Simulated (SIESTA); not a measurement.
The system is GaP.

```
Ga P
1.0
     3.84172    0.00000    0.00000
    -1.92086    3.32703    0.00000
     0.00000    0.00000    6.33293
Ga P
2 2
Direct
  0.33333 0.66667 0.00005
  0.66667 0.33333 0.50005
  0.33333 0.66667 0.37395
  0.66667 0.33333 0.87395
```

Measurements of this composition are mostly on another form, of space group No. 216.

Base run:

* Program: SIESTA 5.4.2
* Functional: PBEsol
* Potentials or basis: PseudoDojo 0.4 standard (PBEsol files)
* Basis: DZP (energy shift 0.003 Ry; two zetas on semicore shells)
* Grid cutoff: 800 Ry
* Energy shift: 0.003 Ry
* k mesh: 8 × 8 × 4
* Occupations: fermi-dirac, width 0.05 eV
* Spin: no spin polarisation

Its results: band gap on the k mesh 1.28 eV, direct; pressure 0.1 GPa.

**Question.** The run is repeated on the same cell with these changes: functional from PBEsol to LDA; potentials or basis from PseudoDojo 0.4 standard (PBEsol files) to PseudoDojo 0.4 standard (LDA files). What comes out?

**Answer.** Band gap on the k mesh 1.20 eV, direct; pressure -2.2 GPa.

Caveats: the basis of atomic orbitals isn't converged, which shifts pressures, moduli and gaps.

Wall times with 4 atoms in the input: LDA band structure, 4.5 min; PBEsol band structure, 4.8 min. They ran on one thread of Arm Neoverse N1. The times give a sense of scale, and aren't a controlled comparison. The hosts were shared with other jobs, which can slow a run.
